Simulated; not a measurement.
# CeSb: equation of state with PBEsol

The system is CeSb.

```xyz
2
Lattice="0.0000 3.1995 3.1995 3.1995 0.0000 3.1995 3.1995 3.1995 0.0000" Properties=species:S:1:pos:R:3 pbc="T T T"
Ce    0.0000    0.0000    0.0000
Sb    3.1995    3.1995    3.1995
```

| Property | Result |
| --- | --- |
| Program | unnamed code |
| Task | equation of state |
| Functional | PBEsol |
| Potentials or basis | built-in PAW |
| Cutoff | 420 eV |
| Density cutoff | 1680 eV |
| k mesh | 7 × 7 × 7 |
| Occupations | fermi-dirac, width 0.05 eV |
| Spin | collinear spin, ferromagnetic start |
| Starting moments | [1.0, 0.0] μB |

```json
{
  "Equilibrium volume": "30.71 Å³/atom (rough: see the caveat)",
  "Bulk modulus": "57 GPa (rough)"
}
```

Energy against volume, from the lowest point:
| volume (Å³/atom) | energy (meV/atom) |
| --- | --- |
| 30.787 | 0.00 |
| 31.443 | 2.88 |
| 32.098 | 10.11 |
| 32.753 | 21.16 |
| 33.408 | 35.58 |
| 34.063 | 53.01 |
| 34.718 | 73.10 |

All runs of the series together: 25 s on 2 threads of Arm Neoverse V2, on a shared host.

Caveat: the minimum lies near or beyond the end of the volumes run; without U or exact exchange the f levels are misplaced, which can close gaps and shift moments and volumes. The state reached can hang on the start; a lower one may exist.
